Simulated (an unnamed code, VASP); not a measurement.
# RbCl in VASP and in the unnamed code

Contents of POSCAR:

```
RbCl
1.0
    3.9359705100      0.0000000000      0.0000000000
    0.0000000000      3.8966108049      0.0000000000
    0.0000000000      0.0000000000      3.9359705100
Rb Cl
1 1
Direct
    0.0000000000      0.0000000000      0.0000000000
    0.5000000000      0.5000000000      0.5000000000
```

File INCAR.step1:

```
SYSTEM = RbCl
PREC = Accurate ; ENCUT = 520
ISMEAR = 0 ; SIGMA = 0.05
LREAL = .FALSE. ; LASPH = .TRUE.
NELM = 100 ; NBANDS = 15
GGA = PE ; ALGO = Normal
EDIFF = 1E-4 ; LWAVE = .TRUE.
LCHARG = .FALSE.
```

File INCAR.step2:

```
SYSTEM = RbCl
PREC = Accurate ; ENCUT = 520
EDIFF = 1E-7 ; ISMEAR = 0
SIGMA = 0.05 ; LREAL = .FALSE.
LASPH = .TRUE. ; NELM = 100
ALGO = Normal ; ISIF = 2
LWAVE = .FALSE. ; LCHARG = .TRUE.
METAGGA = R2SCAN ; LMIXTAU = .TRUE.
LELF = .TRUE. ; LVHAR = .TRUE.
NBANDS = 15 ; ISTART = 1
```

KPOINTS

```
Automatic mesh
0
G
  6 6 6
  0 0 0
```

Input for the unnamed code:

```yaml
crystal:
  lattice:
    - [3.93597051, 0.0, 0.0]
    - [0.0, 3.8966108049, 0.0]
    - [0.0, 0.0, 3.93597051]
  atoms:
    - { symbol: Rb, position: [0.0, 0.0, 0.0] }
    - { symbol: Cl, position: [0.5, 0.5, 0.5] }
basis:
  ecutwfc: 500
kpoints:
  mp_grid: { grid: [6, 6, 6] }
hamiltonian:
  xc: r2scan
scf:
  occupations: { method: gaussian, width: 0.05 }
output:
  forces: true
  stress: true
  eigenvalues: true
```

Change from the starting cell: strain -0.0100 x Voigt [0, 1, 0, 0, 0, 0], atoms carried along.

Alike in both runs: task single point; functional r2SCAN; k mesh 6 × 6 × 6; occupations gaussian, width 0.05 eV; no spin polarisation.

|  | VASP | unnamed code |
| --- | --- | --- |
| version | VASP 6.6.1 | unnamed code |
| potentials or method | VASP PAW PBE potentials, release 64 (Rb_sv, Cl) | scalar-relativistic, plane waves, PAW |
| plane-wave cutoff (eV) | 520 | 500 |
| valence electrons in the cell | 16 | 16 |

|  | VASP | unnamed code | unnamed code less VASP |
| --- | --- | --- | --- |
| gap on the k mesh at the Fermi level (eV) | 5.77 | 5.77 | -0.004 |
| least direct gap on the mesh (eV) | 5.86 | 5.86 | -0.005 |
| pressure (GPa) | 0.2 | 0.2 | 0.00 |
| largest component of the traceless stress (GPa) | 0.25 | 0.25 | 0.000 |

With one functional, cell and mesh, what is left measures potentials, basis and numerics.

Caveats: the PAW data sets were made with another functional, which shifts forces and pressure a little (VASP). A k mesh can miss the band edges.

How long it took:

- unnamed code: 5.5 s of wall time on 1 thread (processor not recorded), started by `dft run input.yaml --threads 1 --pin off --max-ram 1228MiB --backend cpu --events-out ev --progress --plain --runs-dir out`.

Each time is that of a single run on a shared host, so it is rough. A time includes anything else that the run computed. The unnamed code was a development build.
